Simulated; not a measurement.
**Li₂GePbS₄: reading a single point**

```
Pb Ge S Li
1.0
    -3.28465    3.28465    3.90805
     3.28465   -3.28465    3.90805
     3.28465    3.28465   -3.90805
Pb Ge S Li
1 1 4 2
Direct
  0.00000 0.00000 0.00000
  0.50000 0.50000 0.00000
  0.46540 0.46540 0.60600
  0.53460 0.14060 0.00000
  0.85940 0.85940 0.39400
  0.14060 0.53460 0.00000
  0.75000 0.25000 0.50000
  0.25000 0.75000 0.50000
```

The numbers come from plane-wave PAW DFT: PBE, no spin polarisation, 420 eV, 6×6×6 Γ-centred k points, fermi-dirac occupations (width 0.1 eV). Nothing was relaxed.

Task: Which element gives electrons and which takes them?

Result: Bader charges in e: Li +0.88, Ge +1.34, Pb +1.08, S -1.04. In the mean Ge gives up most and S takes most.

Task: Which orbitals make up the band edges?

Result: Within 0.7 eV of the edges, the states project mainly on S p (92 %) below the gap and on Pb p (46 %) and S p (25 %) above it.

Task: What is the formation energy?

Result: -0.83 eV an atom against the elements' usual phases (free molecules for gases, crystals otherwise, with no correction for O₂ or N₂), so it is bound against them; other compounds may still compete. Relaxing would lower it.

Task: Is there a gap, and of what kind?

Result: The gap is 2.29 eV, indirect (the least direct gap found is 2.34 eV).

Origin: a database entry at a rescaled volume. Caveats: no spin-orbit coupling, which can shift this gap by tenths of an eV.

Run time: the run behind this (8 atoms in its input) needed 63 s of wall time on one thread (processor not recorded). The program was a development build.
